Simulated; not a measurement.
# MnPd (P4/mmm): equation of state

The task here is to estimate one member of a computed series from the others.

Computed with an electronic-structure code (DFT LDA, scalar-relativistic, plane waves, PAW, unless a step's input says otherwise).

### The system as given

The structure is tetragonal, space group P4/mmm (No. 123). The conventional cell has a = 2.694 Å, b = 2.694 Å, c = 3.652 Å, α = 90.00°, β = 90.00°, γ = 90.00°. Mn (site symmetry 4/mmm) has 8 Pd at 2.64 Å and 4 Mn at 2.69 Å as nearest neighbours. Pd (site symmetry 4/mmm) has 8 Mn at 2.64 Å and 4 Pd at 2.69 Å as nearest neighbours.

Structure file:

```cif
data_structure
_symmetry_space_group_name_H-M 'P4/mmm'
_symmetry_Int_Tables_number 123
_cell_length_a 2.6943
_cell_length_b 2.6943
_cell_length_c 3.6518
_cell_angle_alpha 90.000
_cell_angle_beta 90.000
_cell_angle_gamma 90.000
_cell_volume 26.51
loop_
_atom_site_label
_atom_site_type_symbol
_atom_site_symmetry_multiplicity
_atom_site_Wyckoff_symbol
_atom_site_fract_x
_atom_site_fract_y
_atom_site_fract_z
_atom_site_occupancy
Mn1 Mn 1 a 0.00000 0.00000 0.00000 1
Pd1 Pd 1 d 0.50000 0.50000 0.50000 1
```

This cell comes from an earlier session at LDA: 13.255 Å³/atom at 0.00 GPa, on a 12×12×14 mesh. The large moments point both ways and cancel.

Volume factors to run: 0.980, 1.020, 0.960, 1.040.

Set-up of the first run:

input.yaml

```yaml
crystal:
  lattice:
    - [2.6762133832, 2.6762133832, 0.0]
    - [-2.6762133832, 2.6762133832, 0.0]
    - [0.0, 0.0, 3.627328949]
  atoms:
    - { symbol: Mn, position: [0.0, 0.0, 0.0], spin: 3.73 }
    - { symbol: Pd, position: [0.5, 0.0, 0.5] }
    - { symbol: Mn, position: [0.5, 0.5, 0.0], spin: -3.73 }
    - { symbol: Pd, position: [1.0, 0.5, 0.5] }
basis:
  ecutwfc: 420
  ecutrho_ratio: 4
kpoints:
  mp_grid: { grid: [12, 12, 14] }
hamiltonian:
  xc: lda
scf:
  occupations: { method: gaussian, width: 0.05 }
output:
  forces: true
  stress: true
  eigenvalues: true
  populations: true
magnetization:
  spin_polarized: true
relax:
  f_tol: 0.01
  max_steps: 40
  cell: { stress_tol: 0.1, fix: [volume] }
```

Command:

```console
dft run input.yaml --threads 2 --pin off --max-ram 5120MiB --backend cpu --events-out ev --progress --plain --runs-dir out
```

Steps of the session up to this table: Scaling the volume by 0.980; Volume × 1.020; At 0.960 of the relaxed volume; Volume × 1.040.

One of the session's tables, all rows but one given; the rest of the session is left out.

It belongs to the step «Energy and pressure against volume». 

| volume (Å³/atom) | energy (meV/atom) | pressure (GPa) | moment of atom 1 (μB) |
| --- | --- | --- | --- |
| 12.725 | 13.44 | 8.44 | 3.27 |
| 12.990 | ? | ? | ? |
| 13.255 | 0.00 | 0.00 | 3.39 |
| 13.520 | 2.96 | -3.54 | 3.44 |
| 13.785 | 11.43 | -6.68 | 3.50 |

Q: Estimate the row for volume (Å³/atom) = 12.990 from the others.

Worked estimate for «energy (meV/atom)». A straight line through the neighbours (12.725, 13.44) and (13.255, 0.00) gives 13.44 + (0.00 − 13.44) × (12.990 − 12.725) / (13.255 − 12.725) = 6.72; a parabola fitted to 3 rows on both sides gives 3.49.

The run gave: energy (meV/atom): 3.23; pressure (GPa): 3.97; moment of atom 1 (μB): 3.33. In «energy (meV/atom)» the line misses by +3.49 and the parabola by +0.26.

To keep in mind: Warnings in the runs' records: stability check not made.

Run times: 5 of the runs behind this (inputs of 4 atoms) took 1.9 to 2.4 min of wall time each (median 2.2 min), on 2 threads of Arm Neoverse V1. The hosts were shared, and the program was a development build.
